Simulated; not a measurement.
**Na2HgO2: what changed settings do**

All trials start from this input:

```yaml
crystal:
  lattice:
    - [-1.71, 1.71, 6.66]
    - [1.71, -1.71, 6.66]
    - [1.71, 1.71, -6.66]
  atoms:
    - { symbol: Na, position: [0.325, 0.325, 0.0] }
    - { symbol: Na, position: [0.675, 0.675, 0.0] }
    - { symbol: Hg, position: [0.0, 0.0, 0.0] }
    - { symbol: O, position: [0.147, 0.147, 0.0] }
    - { symbol: O, position: [0.853, 0.853, 0.0] }
basis:
  ecutwfc: 420
kpoints:
  mp_grid: { grid: [6, 6, 6] }
hamiltonian:
  xc: pbe
scf:
  occupations: { method: gaussian, width: 0.1 }
output:
  forces: true
  stress: true
  eigenvalues: true
```

Command:

```bash
dft run input.yaml --threads 1 --pin off --max-ram 1331MiB --backend cpu --events-out ev --progress --plain --runs-dir out
```

The run converges in 6 SCF iterations on 30 irreducible k-points: pressure 2.98 GPa, largest force 0.666 eV/Å, gap on the sampled k-points 1.89 eV.

The inputs are trials, many of them unsound on purpose. Their numbers show the effect of the settings and aren't properties of the material. Each trial's input is given as a difference from the reference's; energies are extrapolated to zero smearing where there is one, and pressure is positive in compression.

Problem. Trial 1:

```diff
 kpoints:
-  mp_grid: { grid: [6, 6, 6] }
+  mp_grid: { grid: [2, 2, 2] }
 hamiltonian:
-  xc: pbe
+  xc: lda
```

How does this run end?

Solution. The run converges in 7 SCF iterations on 4 irreducible k-points: pressure -0.91 GPa, largest force 0.082 eV/Å, gap on the sampled k-points 1.76 eV.

Problem. Trial 2:

```diff
 kpoints:
-  mp_grid: { grid: [6, 6, 6] }
+  mp_grid: { grid: [4, 4, 4] }
 hamiltonian:
-  xc: pbe
+  xc: blyp
```

What happens?

Solution. The run converges in 6 SCF iterations on 13 irreducible k-points: pressure 5.26 GPa, largest force 1.031 eV/Å, gap on the sampled k-points 1.96 eV. Forces of BLYP on these PAW sets can be off by 10 %.

Problem. Trial 3:

```diff
 hamiltonian:
-  xc: pbe
+  xc: revpbe
```

What does the program give?

Solution. The run converges in 7 SCF iterations on 30 irreducible k-points: pressure 5.33 GPa, largest force 0.730 eV/Å, gap on the sampled k-points 1.95 eV. Forces of revPBE on these PAW sets can be off by 10 %.

Problem. Trial 4:

```diff
 kpoints:
-  mp_grid: { grid: [6, 6, 6] }
+  mp_grid: { kspacing: 1.3 }
 scf:
+  n_extra_bands: 0
+  mixing: { algorithm: anderson, beta: 0.27, ndim: 12, preconditioner: kerker }
+  max_iter: 100
 output:
-  forces: true
+  forces: false
```

What happens?

Solution. The program refuses the input:

```text
Error: inconsistent input (scf.n_extra_bands, scf.occupations.method): n_bands = 25 leaves no empty band above the 25 bands per channel that the deck's 50 electrons occupy, and the occupations search for the Fermi level (a smearing at a finite width, or tetrahedra): a level found among occupied bands alone can fill a metal as an insulator …
```

Next try, with these keys changed back:

```diff
 scf:
-  n_extra_bands: 0
```

The run converges in 12 SCF iterations on 4 irreducible k-points: energy 111 meV per atom above the reference, pressure 5.49 GPa, gap on the sampled k-points 1.87 eV.

Wall time of the runs with 5 atoms in the input, where recorded: LDA single point, 3.2 s; BLYP single point, 3.8 s; PBE single point (2 runs), 3.5 to 7.2 s each; revPBE single point, 7.5 s. They ran on one thread (processor not recorded). Each time covers all that its run computed. The program was a development build.
